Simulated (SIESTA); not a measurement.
The system is AlP.

```
P Al
1.0
     3.86348    0.00000    0.00000
    -1.93174    3.34587    0.00000
     0.00000    0.00000    6.34144
P Al
2 2
Cartesian
  1.9317 1.1153 5.5483
  0.0000 2.2306 2.3776
  1.9317 1.1153 3.1712
  0.0000 2.2306 0.0004
```

Measurements of this composition are mostly on another form, of space group No. 216.

Base run:

| Item | Value |
| --- | --- |
| Program | SIESTA 5.4.2 |
| Functional | PBE |
| Potentials or basis | PseudoDojo 0.4 standard (PBE files) |
| Basis | DZP (energy shift 0.003 Ry) |
| Grid cutoff | 500 Ry |
| Energy shift | 0.003 Ry |
| k mesh | 8 × 8 × 4 |
| Occupations | fermi-dirac, width 0.05 eV |
| Spin | no spin polarisation |

Its results: band gap on the k mesh 1.95 eV, indirect (least direct gap 2.43 eV); pressure 2.5 GPa.

The run is repeated on the same cell with these changes: functional from PBE to LDA; potentials or basis from PseudoDojo 0.4 standard (PBE files) to PseudoDojo 0.4 standard (LDA files). What comes out?

Band gap on the k mesh 1.81 eV, indirect (least direct gap 2.29 eV); pressure -1.2 GPa.

Caveats: the basis of atomic orbitals isn't converged, which shifts pressures, moduli and gaps.

Wall time of the runs with 4 atoms in the input: LDA band structure, 60 s on one thread of Arm Neoverse V2; PBE single point, 75 s on one thread of Arm Neoverse V1. Launch command: `siesta AlP.fdf > AlP.out 2>&1`. The times give a sense of scale, and aren't a controlled comparison. The hosts were shared with other jobs, which can slow a run.
